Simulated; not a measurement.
LaRh3B2

The computed numbers are results of r²SCAN, scalar-relativistic (no spin polarisation) in a plane-wave PAW code at 500 eV, 6×6×10 k-mesh, Gaussian smearing of 0.05 eV; PAW files: the program's generated set soft_2.

```
CELL_PARAMETERS angstrom
5.47641 0.00000 0.00000
-2.73820 4.74271 0.00000
0.00000 0.00000 3.15142
ATOMIC_POSITIONS crystal
La 0.00000 0.00000 0.00000
B 0.33333 0.66667 0.00000
B 0.66667 0.33333 0.00000
Rh 0.50000 0.00000 0.50000
Rh 0.50000 0.50000 0.50000
Rh 0.00000 0.50000 0.50000
```

The chain of runs began from a cell as deposited in COD, expanded in volume.

The cell has space group P6/mmm (read at 0.01 Å). In it the stress is -0.02, -0.02, 0.03, 0.00, 0.00, 0.00 GPa and the largest force component 0.000 eV/Å. Each change below starts from this cell, without further relaxation. Stress is in GPa, positive in compression, in the order xx, yy, zz, yz, xz, xy; energies are counted from the cell above and are free energies with the smearing's entropy, which match forces and stress in a metal.

Q: One atom was moved along a Cartesian axis, and these forces appeared. Which atom, and about how far?
| atom | Fx (eV/Å) | Fy | Fz |
| --- | --- | --- | --- |
| La1 | 0.066 | -0.080 | 0.000 |
| B2 | 0.086 | 0.044 | 0.000 |
| B3 | 0.043 | 0.026 | 0.000 |
| Rh4 | 0.266 | 0.270 | 0.000 |
| Rh5 | 0.787 | 0.024 | 0.000 |
| Rh6 | -1.247 | -0.285 | 0.000 |

A: Atom 6 (Rh) is moved by 0.08 Å along x; the energy changes by 49.6 meV per cell.

Q: A single strain component, atoms carried along, gave the stress 0.12, 0.19, 0.17, -2.83, 0.00, 0.00. Which component, and about how large?

A: An engineering strain of 3 % in yz; the energy changes by 21.6 meV per cell.

Q: All atoms and the cell are disturbed at random:
```xyz
6
Lattice="5.5378 -0.0097 -0.0062 -2.7773 4.7229 0.0158 -0.0036 0.0084 3.1702" Properties=species:S:1:pos:R:3 pbc="T T T"
La    0.1092    0.1440    0.0210
B    -0.0854    3.1235    0.1017
B     2.8751    1.4540    0.1191
Rh    2.5985   -0.1193    1.5757
Rh    1.3430    2.3271    1.4376
Rh   -1.3248    2.5098    1.5192
```
Give the energy change, the stress and the forces.

A: 1333.9 meV per cell; stress 4.33, 12.01, 5.68, -0.90, -0.96, 5.02 GPa.
| atom | Fx (eV/Å) | Fy | Fz |
| --- | --- | --- | --- |
| La1 | -1.167 | -0.756 | -0.455 |
| B2 | 1.060 | 0.113 | -1.869 |
| B3 | -0.502 | 0.430 | -0.574 |
| Rh4 | 3.138 | 4.116 | 0.741 |
| Rh5 | 1.110 | 0.528 | 0.914 |
| Rh6 | -3.638 | -4.431 | 1.244 |

Scalar-relativistic only: spin–orbit splittings of the heavy atoms' levels are missing.

Timing: 4 timed runs behind this (r2SCAN single point; inputs of 6 atoms) took 16 to 45 s of wall time each, on 4 threads of Arm Neoverse V1. Launch command: `dft run input.yaml --threads 4 --pin off --max-ram 7168MiB --backend cpu --events-out ev --progress --plain --runs-dir out`. The hosts were shared with other jobs. The program was a development build.
